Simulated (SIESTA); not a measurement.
CsAu:

```xyz
2
Lattice="4.2580 0.0000 0.0000 0.0000 4.2580 0.0000 0.0000 0.0000 4.2580" Properties=species:S:1:pos:R:3 pbc="T T T"
Au    0.0000    0.0000    0.0000
Cs    2.1290    2.1290    2.1290
```

Base run:

```yaml
Program: SIESTA 5.4.2
Functional: PBEsol
Potentials_or_basis: PseudoDojo 0.4 standard (PBEsol files)
Basis: DZP (energy shift 0.003 Ry; two zetas on semicore shells; d shell added on Cs)
Grid_cutoff: 800 Ry
Energy_shift: 0.003 Ry
k_mesh: 6 × 6 × 6
Occupations: fermi-dirac, width 0.05 eV
Spin: no spin polarisation
```

Its results: band gap on the k mesh 0.68 eV, indirect (least direct gap 1.33 eV); pressure -2.4 GPa.

The run is repeated on the same cell with these changes: functional from PBEsol to LDA; potentials or basis from PseudoDojo 0.4 standard (PBEsol files) to PseudoDojo 0.4 standard (LDA files). What comes out?

Band gap on the k mesh 0.70 eV, indirect (least direct gap 1.38 eV); pressure -3.7 GPa.

Caveats: short orbitals over semicore shells can move pressures by several GPa; spin-orbit coupling is left out, which moves the levels of the heavy elements; the basis of atomic orbitals isn't converged, which shifts pressures, moduli and gaps.

Wall times with 2 atoms in the input: PBEsol band structure, 2.1 min; LDA band structure, 2.2 min. They ran on one thread of Intel Xeon at 2.5 GHz (Skylake/Cascade Lake). Launch command of the longer: `siesta < CsAu.fdf > CsAu.out 2>&1`. The times give a sense of scale, and aren't a controlled comparison. The hosts were shared with other jobs.
